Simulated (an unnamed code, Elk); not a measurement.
ZnPd by two all-electron programs

```yaml
crystal:
  lattice:
    - [2.89914, 0.00000, 0.00000]
    - [0.00000, 2.89914, 0.00000]
    - [0.00000, 0.00000, 3.34600]
  atoms:
    - { symbol: Zn, position: [0.50000, 0.50000, 0.50000] }
    - { symbol: Pd, position: [0.00000, 0.00000, 0.00000] }
```

Atoms are numbered in the order listed.

The cell is COD entry 1538775, as deposited and not checked against the literature; nothing was relaxed.

Spin polarisation is left out, and whether a magnetic state lies lower isn't shown here.

Methods: DFT, PBE, all-electron LAPW, scalar-relativistic (unnamed code); DFT, PBE, all-electron APW+lo, Dirac cores, scalar-relativistic bands (Elk 11.2.3 with local patches).

For LAPW: a Γ-centred 14×14×12 k mesh, Fermi–Dirac smearing of 0.08 eV, basis error target 1 meV/atom, no spin polarisation. Elk uses a Γ-centred 11×11×10 k mesh, Fermi–Dirac smearing of 0.0272 eV, R·Kmax = 8 on the mean sphere radius, lmax = 10.

Levels are in eV from the Fermi level of each run, named by the unnamed code's filling and matched by band index.

```tsv
quantity	unnamed code	Elk	difference
third level below zero at Γ (0.000, 0.000, 0.000)	-1.965	-1.981	-0.016
highest filled level at Γ (0.000, 0.000, 0.000)	-1.660	-1.670	-0.010
lowest empty level at Γ (0.000, 0.000, 0.000)	3.776	3.771	-0.005
third level below zero at X (0.000, 0.500, 0.000)	-3.830	-3.843	-0.013
highest filled level at X (0.000, 0.500, 0.000)	-2.084	-2.096	-0.012
lowest empty level at X (0.000, 0.500, 0.000)	0.357	0.343	-0.014
third level below zero at R (0.000, 0.500, 0.500)	-1.536	-1.563	-0.027
highest filled level at R (0.000, 0.500, 0.500)	-1.012	-1.032	-0.020
lowest empty level at R (0.000, 0.500, 0.500)	3.416	3.403	-0.013
```

(1) How closely do the listed levels (all under 8 eV) agree, and where least?

Answers

(1) On average within 14 meV; the largest difference is 27 meV, for the third level below zero at R (0.000, 0.500, 0.500). Mesh, smearing or basis can differ between the runs, so the differences give a measure of numerical error and don't rank the programs.

Wall-clock with 2 atoms in the input: unnamed code, 42 s, on one thread (processor not recorded). The unnamed code was a development build.
